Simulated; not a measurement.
## Stress against strain in MgTe

```xyz
4
Lattice="4.5400 0.0000 0.0000 -2.2700 3.9318 0.0000 0.0000 0.0000 7.3950" Properties=species:S:1:pos:R:3 pbc="T T T"
Mg    0.0000    2.6212    0.0000
Mg    2.2700    1.3106    3.6975
Te    0.0000    2.6212    2.7361
Te    2.2700    1.3106    6.4336
```

Atom numbers follow the list: Mg1, Mg2, Te3, Te4.

The cell is COD entry 1538744, as deposited and not checked against the literature; nothing was relaxed.

No spin–orbit coupling, which matters for the heavy atoms here.

Level of theory: DFT, PBEsol, all-electron LAPW, scalar-relativistic.

Sampling and basis: a Γ-centred 10×10×6 k mesh, Fermi–Dirac smearing of 0.05 eV, basis error target 1 meV/atom, no spin polarisation.

The strain is applied along the Cartesian axes of the cell as listed (the other components stay zero). Fractional coordinates are held (clamped ions).

σ is the change of stress from the unstrained cell, whose pressure is 0.44 GPa (positive in compression); in σ tension is positive, so slopes are stress–strain coefficients at that pressure.

Only quantities that a quadratic follows smoothly over the whole series are listed; rougher ones are left out.

```tsv
εzz	σzz (GPa)	σxx (GPa)
-0.0200	-2.06	-0.31
0.0000	0.00	0.00
0.0100	0.89	0.15
0.0200	1.71	0.29
```

Question: Fit the series and read off the stiffness at zero strain.

Answer: Least-squares fits y = p0 + p1 x + p2 x² to the rows give σzz (GPa): p1 = 94.2, p2 = -430; σxx (GPa): p1 = 15, p2 = -27. So C33 = 94 GPa and C13 = 15 GPa, for these axes.

Question: One run, at εzz = -0.0100, is withheld. Predict its row.

Answer: The fits give -0.99, -0.15; the run gave -0.98, -0.15.

Cost: 5 timed runs behind this (inputs of 4 atoms) needed 61 s to 2.9 min of wall time each (median 2.7 min), on one thread of Arm Neoverse N1 or Intel Xeon 6975P-C (Granite Rapids). Launch command: `dft run input.yaml --threads 1 --pin off --max-ram 4096MiB --backend cpu --events-out ev --progress --plain --runs-dir out`. The hosts were shared, so the times are rough. The program was a development build.
